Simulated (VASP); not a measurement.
The system is Y2Ti2O7.

```xyz
22
Lattice="0.0000 5.0493 5.0493 5.0493 0.0000 5.0493 5.0493 5.0493 0.0000" Properties=species:S:1:pos:R:3 pbc="T T T"
Y     1.2623    1.2623    1.2623
Y     1.2623    3.7870    3.7870
Y     3.7870    3.7870    1.2623
Y     3.7870    1.2623    3.7870
Ti    6.3116    6.3116    6.3116
Ti    6.3116    3.7870    3.7870
Ti    3.7870    3.7870    6.3116
Ti    3.7870    6.3116    3.7870
O     9.5967    7.5739    7.5739
O     5.0493    7.0720    5.0493
O     5.5512    7.5739    7.5739
O     5.0493    3.0266    5.0493
O     7.5739    9.5967    7.5739
O     5.0493    5.0493    7.0720
O     7.5739    5.5512    7.5739
O     5.0493    5.0493    3.0266
O     3.0266    5.0493    5.0493
O     7.5739    7.5739    9.5967
O     7.0720    5.0493    5.0493
O     7.5739    7.5739    5.5512
O     0.0000    0.0000    0.0000
O     2.5246    2.5246    2.5246
```

| Quantity | Value |
| --- | --- |
| Program | VASP 6.6.1 |
| Task | relaxation of cell and atoms |
| Functional | r2SCAN |
| Potentials or basis | VASP PAW PBE potentials, release 64 (Y_sv, Ti_sv, O) |
| Cutoff | 600 eV |
| k mesh | 6 × 6 × 6 |
| Occupations | gaussian, width 0.03 eV |
| Spin | no spin polarisation |

At the start: pressure 1.7 GPa; volume 11.70 Å³/atom.

How do energy, volume and symmetry change on relaxing?

Over 5 steps the energy falls by 8.9 meV/atom and the volume is 11.71 Å³/atom (+0.1 %); space group Fd-3m (No. 227, to 0.05 Å).

The path:
```
step  energy change (eV)  largest force (eV/Å)  pressure (GPa)  volume (Å³)
   1              0.0000                0.7076            1.69       257.47
   2             -0.1440                0.1091           -3.11       262.09
   3             -0.1468                0.1804           -2.56       261.51
   4             -0.1895                0.0666            0.92       256.34
   5             -0.1955                0.0012           -0.01       257.67
```

Final structure:
```xyz
22
Lattice="0.0000 5.0506 5.0506 5.0506 0.0000 5.0506 5.0506 5.0506 0.0000" Properties=species:S:1:pos:R:3 pbc="T T T"
Y     1.2627    1.2627    1.2627
Y     1.2627    3.7880    3.7880
Y     3.7880    3.7880    1.2627
Y     3.7880    1.2627    3.7880
Ti    6.3133    6.3133    6.3133
Ti    6.3133    3.7880    3.7880
Ti    3.7880    3.7880    6.3133
Ti    3.7880    6.3133    3.7880
O     9.6452    7.5759    7.5759
O     5.0506    7.1199    5.0506
O     5.5067    7.5759    7.5759
O     5.0506    2.9814    5.0506
O     7.5759    9.6452    7.5759
O     5.0506    5.0506    7.1199
O     7.5759    5.5067    7.5759
O     5.0506    5.0506    2.9814
O     2.9814    5.0506    5.0506
O     7.5759    7.5759    9.6452
O     7.1199    5.0506    5.0506
O     7.5759    7.5759    5.5067
O     0.0000    0.0000    0.0000
O     2.5253    2.5253    2.5253
```

Caveat: the PAW data sets were made with another functional, which shifts forces and pressure a little.

Timing: the r2SCAN cell relaxation behind this (22 atoms in its input) needed 34 min of wall time on 4 MPI ranks of Intel Xeon 6975P-C (Granite Rapids). The command was `mpirun -np 4 vasp_std > vasp.out`. The host was shared, so the time is rough.
